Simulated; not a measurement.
# ZnS: a single-point run

Aim: the field gradients at the nuclei of ZnS, from a sound single-point run.

Method: DFT, PBE, plane-wave PAW, default files, scalar-relativistic.

### Step 1. The system as given

It takes space group P3m1 (No. 156, trigonal). Conventional cell: a = 3.807 Å, b = 3.807 Å, c = 74.791 Å, α = 90.00°, β = 90.00°, γ = 120.00°. Around Zn (site symmetry 3m) lie 4 S at 2.33 Å. Zn (site symmetry 3m) is surrounded by 4 S at 2.33 to 2.34 Å. Only part of the 48 independent sites is listed.

As a file:

```
Zn S
1.0
     3.80676    0.00000    0.00000
    -1.90338    3.29675    0.00000
     0.00000    0.00000   74.79141
Zn S
24 24
Cartesian
  0.0000 0.0000 52.9810
  1.9034 1.0989 59.2122
  0.0000 0.0000 24.9316
  0.0000 2.1978 31.1650
  0.0000 0.0000 6.2328
  1.9034 1.0989 15.5822
  0.0000 0.0000 62.3267
  0.0000 0.0000 68.5618
  0.0000 2.1978 9.3504
  0.0000 0.0000 12.4687
  0.0000 2.1978 43.6300
  1.9034 1.0989 49.8629
  1.9034 1.0989 3.1194
  0.0000 0.0000 34.2799
  0.0000 2.1978 56.0960
  1.9034 1.0989 21.8164
  1.9034 1.0989 28.0504
  1.9034 1.0989 71.6750
  0.0000 2.1978 65.4437
  0.0000 0.0000 40.5142
  0.0000 0.0000 46.7469
  0.0000 2.1978 0.0010
  1.9034 1.0989 37.3974
  0.0000 2.1978 18.6994
  1.9034 1.0989 39.7332
  1.9034 1.0989 24.1475
  0.0000 0.0000 64.6587
  0.0000 2.1978 58.4298
  0.0000 0.0000 70.8936
  1.9034 1.0989 74.0070
  0.0000 0.0000 8.5652
  0.0000 2.1978 45.9659
  0.0000 2.1978 2.3374
  0.0000 2.1978 67.7799
  0.0000 0.0000 36.6119
  0.0000 2.1978 21.0359
  0.0000 0.0000 27.2680
  1.9034 1.0989 61.5454
  0.0000 0.0000 49.0781
  1.9034 1.0989 5.4516
  0.0000 0.0000 55.3135
  1.9034 1.0989 52.1992
  0.0000 2.1978 11.6870
  1.9034 1.0989 17.9150
  0.0000 0.0000 42.8453
  1.9034 1.0989 30.3826
  0.0000 2.1978 33.4980
  0.0000 0.0000 14.8014
```

### Step 2. The calculation

Contents of input.yaml:

```yaml
crystal:
  lattice:
    - [3.8067561406, 0.0, 0.0]
    - [-1.9033780703, 3.2967475238, 0.0]
    - [0.0, 0.0, 74.7914133]
  atoms:
    - { symbol: Zn, position: [0.0, 0.0, 0.70838383] }
    - { symbol: Zn, position: [0.6666666667, 0.3333333333, 0.79169751] }
    - { symbol: Zn, position: [0.0, 0.0, 0.33334889] }
    - { symbol: Zn, position: [0.3333333333, 0.6666666667, 0.41669235] }
    - { symbol: Zn, position: [0.0, 0.0, 0.08333566] }
    - { symbol: Zn, position: [0.6666666667, 0.3333333333, 0.20834229] }
    - { symbol: Zn, position: [0.0, 0.0, 0.83333995] }
    - { symbol: Zn, position: [0.0, 0.0, 0.91670694] }
    - { symbol: Zn, position: [0.3333333333, 0.6666666667, 0.12501918] }
    - { symbol: Zn, position: [0.0, 0.0, 0.16671319] }
    - { symbol: Zn, position: [0.3333333333, 0.6666666667, 0.58335563] }
    - { symbol: Zn, position: [0.6666666667, 0.3333333333, 0.66669263] }
    - { symbol: Zn, position: [0.6666666667, 0.3333333333, 0.04170767] }
    - { symbol: Zn, position: [0.0, 0.0, 0.45834061] }
    - { symbol: Zn, position: [0.3333333333, 0.6666666667, 0.75003317] }
    - { symbol: Zn, position: [0.6666666667, 0.3333333333, 0.29169723] }
    - { symbol: Zn, position: [0.6666666667, 0.3333333333, 0.37504863] }
    - { symbol: Zn, position: [0.6666666667, 0.3333333333, 0.95833228] }
    - { symbol: Zn, position: [0.3333333333, 0.6666666667, 0.87501662] }
    - { symbol: Zn, position: [0.0, 0.0, 0.54169651] }
    - { symbol: Zn, position: [0.0, 0.0, 0.62502995] }
    - { symbol: Zn, position: [0.3333333333, 0.6666666667, 1.311e-05] }
    - { symbol: Zn, position: [0.6666666667, 0.3333333333, 0.50002214] }
    - { symbol: Zn, position: [0.3333333333, 0.6666666667, 0.25002104] }
    - { symbol: S, position: [0.6666666667, 0.3333333333, 0.5312536] }
    - { symbol: S, position: [0.6666666667, 0.3333333333, 0.32286441] }
    - { symbol: S, position: [0.0, 0.0, 0.86451979] }
    - { symbol: S, position: [0.3333333333, 0.6666666667, 0.78123682] }
    - { symbol: S, position: [0.0, 0.0, 0.94788462] }
    - { symbol: S, position: [0.6666666667, 0.3333333333, 0.98951193] }
    - { symbol: S, position: [0.0, 0.0, 0.11452115] }
    - { symbol: S, position: [0.3333333333, 0.6666666667, 0.61458803] }
    - { symbol: S, position: [0.3333333333, 0.6666666667, 0.03125233] }
    - { symbol: S, position: [0.3333333333, 0.6666666667, 0.90625233] }
    - { symbol: S, position: [0.0, 0.0, 0.48952041] }
    - { symbol: S, position: [0.3333333333, 0.6666666667, 0.28126048] }
    - { symbol: S, position: [0.0, 0.0, 0.36458744] }
    - { symbol: S, position: [0.6666666667, 0.3333333333, 0.82289375] }
    - { symbol: S, position: [0.0, 0.0, 0.65619905] }
    - { symbol: S, position: [0.6666666667, 0.3333333333, 0.07289038] }
    - { symbol: S, position: [0.0, 0.0, 0.73956964] }
    - { symbol: S, position: [0.6666666667, 0.3333333333, 0.69793014] }
    - { symbol: S, position: [0.3333333333, 0.6666666667, 0.15626184] }
    - { symbol: S, position: [0.6666666667, 0.3333333333, 0.23953329] }
    - { symbol: S, position: [0.0, 0.0, 0.5728633] }
    - { symbol: S, position: [0.6666666667, 0.3333333333, 0.4062311] }
    - { symbol: S, position: [0.3333333333, 0.6666666667, 0.44788615] }
    - { symbol: S, position: [0.0, 0.0, 0.19790297] }
kpoints:
  mp_grid: { grid: [8, 8, 1] }
scf:
  max_iter: 100
hamiltonian:
  xc: pbe
  pseudopotentials: { kind: paw }
output:
  forces: true
  stress: true
  populations: true
  efg:
    quadrupole_moments_barn: { Zn: 0.122, S: -0.0694 }
    contact_densities: true
```

Command:

```sh
$ dft run input.yaml --threads 1 --pin off --max-ram 3072MiB --backend cpu --events-out ev --progress --plain --runs-dir out
```

Standard output:

```text
Error: YAML parse error: `scf.occupations.method` is required: fixed only where the cell keeps a band gap throughout the run, explicit beside scf.occupations.values (under evaluate: without them), else a smearing such as fermi_dirac (scf.occupations.width is optional; its entry in the input reference gives the default)
```

Run time: 0.01 s. Hardware: 1 thread of Arm Neoverse V2, shared host; peak memory 0.08 GiB.

### Step 3. What went wrong

The program refused the input before any cycle. Its message: «`scf.occupations.method` is required: fixed only where the cell keeps a band gap throughout the run, explicit beside scf.occupations.values (under evaluate: without them) ...»

The suspect setting: scf.occupations.method is missing; scf.occupations.width is missing. A required setting is missing, and the program won't guess it.

The cure: set scf.occupations.method to fermi_dirac and scf.occupations.width to 0.02.

### Step 4. Second try

Besides the cure, the input differs in scf.max_iter.

input.yaml, as its differences from that of step 2:

```diff
@@ -57,3 +57,3 @@
 scf:
-  max_iter: 100
+  occupations: { method: fermi_dirac, width: 0.02 }
 hamiltonian:
```

Command:

```sh
$ dft run input.yaml --threads 1 --pin off --max-ram 3072MiB --backend cpu --events-out ev --progress --plain --runs-dir out
```

From the output:

```text
[...]
Basis set: ecut = 420 eV, 18345 PW (Γ), exchange–correlation on 54×54×1000 points (8 copies of the dense FFT grid, shifted against one another)
[...]
k-points: 10 of 64 (time reversal used)
[...]
SCF iter   1: F=—  HF=-101345.369654 eV  |F-HF|=—  |Δ(HF+E_count)|=         —  Δρ=6.56e-4  dr2=7.77e-3  ethr=1.77e-3  ⟨swp⟩=6.2  Hψ=10411  notcnv=0  defer=146
preconditioner: auto → Resta (q_TF=auto, 2.397 Å⁻¹)  ε∞=6.6  [insulator: Δε(μ)=2.161 eV  Ē_g=10.675 eV  σ=0.020 eV  W_gap=1.00  n_scr=266 (ndim 8)  ℏωp=25.2 eV  f_vac=0.029  D(μ)=0.00/eV (n_scr^D=0)  ε∞_Penn≈6.6]
SCF iter   2: F=—  HF=-101345.374441 eV  |F-HF|=—  |Δ(HF+E_count)|=   4.79e-3  Δρ=4.66e-4  dr2=2.39e-3  ethr=1.80e-6  ⟨swp⟩=2.8  Hψ=6224  notcnv=0  defer=250
[...]
SCF iter   7: F=—  HF=-101345.374118 eV  |F-HF|=—  |Δ(HF+E_count)|=   9.11e-7  Δρ=8.85e-6  dr2=4.43e-7  ethr=3.91e-10  ⟨swp⟩=2.0  Hψ=4351  notcnv=0  defer=250
SCF iter   8: F=-101345.374117 eV  HF=-101345.374117 eV  |F-HF|=4.44e-8  |Δ(HF+E_count)|=   2.20e-7  Δρ=1.77e-6  dr2=3.14e-8  ethr=2.31e-11  ⟨swp⟩=12.8  Hψ=15502  notcnv=0
[...]
SCF converged after 8 iterations
Free energy (F): -101345.374117 eV
[...]
E sigma→0 (E₀):  -101345.374117 eV
Fermi energy:    7.007726 eV
[...]
  P = ⅓ Tr σ = 2.2995 GPa (22.995 kbar)
[...]
```

Run time: 9.3 min. Hardware: 1 thread of Arm Neoverse V2, shared host; peak memory 2.6 GiB.

Site by site (atoms counted from 1): the first 14 of 31.

```tsv
site	atoms	first shell	V_zz (10²¹ V/m²)	η	C_Q (MHz)
Zn1	1, 10, 16, 21	4 S at 2.33 Å	0.053	0.00	0.155 (⁶⁷Zn)
Zn2	2, 4	4 S at 2.33 Å	<0.01	–	≈0 (⁶⁷Zn)
Zn3	3	4 S at 2.33–2.34 Å	-0.081	0.00	-0.238 (⁶⁷Zn)
Zn5	5	4 S at 2.33 Å	0.019	0.00	0.057 (⁶⁷Zn)
Zn6	6	4 S at 2.33 Å	0.024	0.00	0.072 (⁶⁷Zn)
Zn7	7, 18	4 S at 2.33 Å	0.010	0.00	0.029 (⁶⁷Zn)
Zn8	8	4 S at 2.33 Å	0.040	0.00	0.118 (⁶⁷Zn)
Zn9	9, 24	4 S at 2.33–2.34 Å	-0.084	0.00	-0.246 (⁶⁷Zn)
Zn11	11	4 S at 2.33–2.34 Å	-0.094	0.00	-0.278 (⁶⁷Zn)
Zn12	12	4 S at 2.33–2.34 Å	-0.088	0.00	-0.258 (⁶⁷Zn)
Zn13	13	4 S at 2.33 Å	0.046	0.00	0.136 (⁶⁷Zn)
Zn14	14	4 S at 2.33 Å	0.008	0.00	0.023 (⁶⁷Zn)
Zn15	15	4 S at 2.33 Å	0.014	0.00	0.042 (⁶⁷Zn)
Zn17	17	4 S at 2.33 Å	0.042	0.00	0.124 (⁶⁷Zn)
```

Conventions: |V_zz| ≥ |V_yy| ≥ |V_xx|, η = (V_xx − V_yy)/V_zz, C_Q = eQV_zz/h. Quadrupole moments are those of Pyykkö's year-2017 table.

### Step 5. Results

```
                           quantity                     value
                          first try                   refused
                              cause  required setting missing
                         second try   converged, 8 SCF cycles
energy (zero set by the potentials)           -101345.3741 eV
                           pressure                  2.30 GPa
                    gap on the mesh                   2.17 eV
                      largest force                0.012 eV/Å
               largest V_zz in size   0.24 × 10²¹ V/m² at S37
```

What this shows: With the input mended the run converges in 8 SCF cycles. The largest force in the second run is 0.012 eV/Å, so the atoms are close to their relaxed places.

The gaps are Kohn-Sham values of a semilocal functional, not quasiparticle or optical gaps. Such gaps usually fall short of the measured ones.
